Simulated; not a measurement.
**Two inputs for LiBH4**

This input was run with an electronic-structure code:

```yaml
crystal:
  lattice:
    - [6.4494, 0.0, 0.0]
    - [0.0, 2.6535, 2.64595]
    - [0.0, -2.6535, 2.64595]
  atoms:
    - { symbol: Li, position: [0.0, 0.0, 0.0] }
    - { symbol: Li, position: [0.5, 0.0, 0.0] }
    - { symbol: B, position: [0.25, 0.48496, 0.016] }
    - { symbol: B, position: [0.75, 0.016, 0.48496] }
    - { symbol: H, position: [0.25, 0.7549, 0.19602] }
    - { symbol: H, position: [0.75, 0.19602, 0.7549] }
    - { symbol: H, position: [0.09624, 0.47225, 0.82263] }
    - { symbol: H, position: [0.90376, 0.82263, 0.47225] }
    - { symbol: H, position: [0.40376, 0.47225, 0.82263] }
    - { symbol: H, position: [0.59624, 0.82263, 0.47225] }
    - { symbol: H, position: [0.25, 0.25086, 0.2399] }
    - { symbol: H, position: [0.75, 0.2399, 0.25086] }
kpoints:
  mp_grid: { grid: [5, 7, 7], shift: [0.5, 0.5, 0.5] }
scf:
  occupations: { method: fermi_dirac, width: 0.02 }
hamiltonian:
  xc: pbe
  pseudopotentials: { kind: paw }
output:
  forces: true
  stress: true
  populations: true
  efg:
    quadrupole_moments_barn: { Li: -0.0401, B: 0.04059, H: 0.00285783 }
    contact_densities: true
basis:
  ecutwfc: "18.4 Ry"
```

It converged. Of its output the block on the nuclei alone is shown, without the SCF iterations, energies, forces and stress (one atom of each set):

```
--- PAW observables at the nuclei: V_zz in 10²¹ V/m², potentials from the cell's mean, atoms counted from 1 ---
  atom   1  Li V_zz =    -0.035134   η = 0.7154   by run symmetry: allowed   C_q = +0.0341 MHz
            electrostatic potential = -161.591363 V   contact ρ = 94.360666 e/Å³
  atom   3  B  V_zz =    +0.210896   η = 0.7621   by run symmetry: allowed   C_q = +0.2070 MHz
            electrostatic potential = -318.594076 V   contact ρ = 486.085171 e/Å³
  atom   5  H  V_zz =    +1.785376   η = 0.1282   by run symmetry: allowed   C_q = +0.1234 MHz
            electrostatic potential = -36.029779 V   contact ρ = 3.198521 e/Å³
  atom   7  H  V_zz =    +1.674662   η = 0.1460   by run symmetry: allowed   C_q = +0.1157 MHz
            electrostatic potential = -36.009950 V   contact ρ = 3.143854 e/Å³
  atom  11  H  V_zz =    +1.780394   η = 0.0763   by run symmetry: allowed   C_q = +0.1230 MHz
            electrostatic potential = -36.108532 V   contact ρ = 3.174164 e/Å³
```

Q: Can these gradients be trusted, and how do they compare with a run on standard settings?

A: Not as converged values. Against the standard input the change is `basis.ecutwfc`: not typed → 18.4 Ry; `kpoints.mp_grid.shift`: not typed → [0.5, 0.5, 0.5]. A site carries the number of its first atom; V_zz in 10²¹ V/m².

```tsv
site	V_zz standard	η standard	V_zz here	η here
Li	-0.034	0.33	-0.035	0.72
B	0.24	0.75	0.21	0.76
H5	1.77	0.12	1.79	0.13
H7	1.65	0.14	1.67	0.15
H11	1.77	0.08	1.78	0.08
```

The largest change of V_zz is on B, from 0.24 to 0.21. In per cent, |V_zz| changes by +1 on H (all sites that start above 0.5). SCF iterations: 6 and 6. New warnings: cutoff below recommended. In the changed run the cutoff of 250 eV lies below the one recommended for these PAW files, so its values aren't converged ones.

On the reference run: The lattice is static: at room temperature BH₄ may turn and average the couplings of its hydrogen.

Timing: of two timed runs behind this (inputs of 12 atoms), the shorter took 6.2 s of wall time and the longer 11 s, on one thread of Intel Xeon Platinum 8259CL (Skylake/Cascade Lake). Launch command: `dft run input.yaml --threads 1 --pin off --max-ram 2560MiB --backend cpu --events-out ev --progress --plain --runs-dir out`. The hosts were shared, and the program was a development build.
